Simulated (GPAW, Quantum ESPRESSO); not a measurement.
# PdCu: energy against volume and a worked fit

It takes space group Pm-3m (No. 221, cubic). Conventional cell: a = 2.988 Å, b = 2.988 Å, c = 2.988 Å, α = 90.00°, β = 90.00°, γ = 90.00°. Pd (site symmetry m-3m) has 8 Cu at 2.59 Å as nearest neighbours. Cu (site symmetry m-3m) is surrounded by 8 Pd at 2.59 Å.

The cell was scaled at fixed shape and fractions and run with GPAW, the program's PAW data sets (release 1.2.1) made for this functional, cutoff 600 eV; LDA, k mesh 9 × 9 × 9 on the cell of 2 atoms, fermi-dirac occupations of 0.05 eV, no spin polarisation, no spin-orbit coupling. Energies are those that the program minimises, any entropy of the smearing included. For a metal such a mesh isn't converged to the digits shown.

```tsv
V (Å³/atom)	energy over the lowest row (meV/atom)
12.5383	0.00
12.8051	1.02
13.0719	8.63
13.3386	22.03
13.6054	40.46
13.8722	?
14.1390	89.97
```

Q: Fit the third-order Birch-Murnaghan form, give V0, B0 and B′, and predict the energy left open.

A: With y = (V0/V)^(2/3), E = E0 + (9 V0 B0/16) [(y - 1)³ B′ + (y - 1)² (6 - 4y)]. Least squares through the rows shown give V0 = 12.6322 Å³/atom, E0 = -0.45 meV, B0 = 204.5 GPa (1 eV/Å³ = 160.218 GPa) and B′ = 5.34, with a largest miss of 0.02 meV. At V = 13.8722 the form with these constants gives 63.29 meV; the run gave 63.29 meV an atom. Other set-ups at this level, from all their volumes (Å³/atom, GPa): Quantum ESPRESSO, GBRV 1.5 LDA: V0 12.627, B0 207.9.

Wall time of the runs with 2 atoms in the input: LDA equation of state in Quantum ESPRESSO, 84 s on 2 MPI ranks of Arm Neoverse V2. The hosts were shared with other jobs. Quantum ESPRESSO was version 7.5.
